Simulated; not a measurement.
# Y2Be2SiO7: a single-point run

Aim: the field gradients at the nuclei of Y2Be2SiO7, from a sound single-point run.

Method: DFT, PBE, plane-wave PAW, default files, scalar-relativistic.

### Step 1. Starting point

Symmetry: P-42_1m, No. 113, tetragonal system. The conventional cell has a = 7.349 Å, b = 7.349 Å, c = 4.801 Å, α = 90.00°, β = 90.00°, γ = 90.00°. Y (site symmetry m) has 6 O at 2.28 to 2.41 Å as nearest neighbours. Be (site symmetry m) is surrounded by 4 O at 1.57 to 1.71 Å. Si (site symmetry -4) is surrounded by 4 O at 1.64 Å. O (site symmetry 1) is surrounded by 1 Si at 1.64 Å and 1 Be at 1.71 Å and 1 Y at 2.37 Å. Around O (site symmetry m) lie 1 Be at 1.59 Å. O (site symmetry 2mm) is surrounded by 2 Be at 1.57 Å and 2 Y at 2.28 Å.

As a file:

```cif
data_structure
_symmetry_space_group_name_H-M 'P-42_1m'
_symmetry_Int_Tables_number 113
_cell_length_a 7.3494
_cell_length_b 7.3494
_cell_length_c 4.8014
_cell_angle_alpha 90.000
_cell_angle_beta 90.000
_cell_angle_gamma 90.000
_cell_volume 259.34
loop_
_atom_site_label
_atom_site_type_symbol
_atom_site_symmetry_multiplicity
_atom_site_Wyckoff_symbol
_atom_site_fract_x
_atom_site_fract_y
_atom_site_fract_z
_atom_site_occupancy
Y1 Y 4 e 0.15901 0.34099 0.50751 1
Be1 Be 4 e 0.13667 0.63667 0.04016 1
Si1 Si 2 a 0.50000 0.50000 0.00000 1
O1 O 8 f 0.91831 0.16291 0.19880 1
O2 O 4 e 0.64131 0.85869 0.29110 1
O3 O 2 c 0.50000 0.00000 0.81856 1
```

### Step 2. The calculation

File input.yaml:

```yaml
crystal:
  lattice:
    - [7.349378, 0.0, 0.0]
    - [0.0, 7.349378, 0.0]
    - [0.0, 0.0, 4.801364]
  atoms:
    - { symbol: "Y", position: [0.159007, 0.340993, 0.507509] }
    - { symbol: "Y", position: [0.659007, 0.159007, 0.492491] }
    - { symbol: "Y", position: [0.340993, 0.840993, 0.492491] }
    - { symbol: "Y", position: [0.840993, 0.659007, 0.507509] }
    - { symbol: Be, position: [0.136667, 0.636667, 0.040155] }
    - { symbol: Be, position: [0.636667, 0.863333, 0.959845] }
    - { symbol: Be, position: [0.363333, 0.136667, 0.959845] }
    - { symbol: Be, position: [0.863333, 0.363333, 0.040155] }
    - { symbol: Si, position: [0.5, 0.5, 0.0] }
    - { symbol: Si, position: [0.0, 0.0, 0.0] }
    - { symbol: O, position: [0.918314, 0.162912, 0.198804] }
    - { symbol: O, position: [0.837088, 0.918314, 0.801196] }
    - { symbol: O, position: [0.162912, 0.081686, 0.801196] }
    - { symbol: O, position: [0.081686, 0.837088, 0.198804] }
    - { symbol: O, position: [0.418314, 0.337088, 0.801196] }
    - { symbol: O, position: [0.581686, 0.662912, 0.801196] }
    - { symbol: O, position: [0.662912, 0.418314, 0.198804] }
    - { symbol: O, position: [0.337088, 0.581686, 0.198804] }
    - { symbol: O, position: [0.641314, 0.858686, 0.291101] }
    - { symbol: O, position: [0.141314, 0.641314, 0.708899] }
    - { symbol: O, position: [0.858686, 0.358686, 0.708899] }
    - { symbol: O, position: [0.358686, 0.141314, 0.291101] }
    - { symbol: O, position: [0.5, 0.0, 0.818559] }
    - { symbol: O, position: [0.0, 0.5, 0.181441] }
kpoints:
  mp_grid: { grid: [3, 3, 4] }
scf:
  occupations: { method: fermi_dirac, width: 0.02 }
  max_iter: 80
hamiltonian:
  xc: pbe
  pseudopotentials: { kind: paw }
output:
  forces: true
  stress: true
  populations: true
  efg:
    quadrupole_moments_barn: { Be: 0.05288, O: -0.02558 }
    contact_densities: true
basis:
  ecutrho_ratio: 1
```

Command:

```sh
$ dft run input.yaml --threads 1 --pin off --max-ram 2560MiB --backend cpu --events-out ev --progress --plain --runs-dir out
```

What happens when this is run?

The program finished normally, with warnings (cutoff below recommended, gradients without spin orbit). Its log warns: «basis.ecutrho_ratio = 1 (ecutrho = 420 eV) is below the records' recommended 1680 eV»

Look at the input: basis.ecutrho_ratio is 1. The density cutoff must be at least four times the energy cutoff of the waves.

Run again and compare: delete basis.ecutrho_ratio (the default then holds).

Run times: of two timed runs behind this (inputs of 24 atoms), the shorter took 29 s of wall time and the longer 30 s, on one thread of Intel Xeon Platinum 8259CL (Skylake/Cascade Lake). The hosts were shared, so the times are rough. The program was a development build.
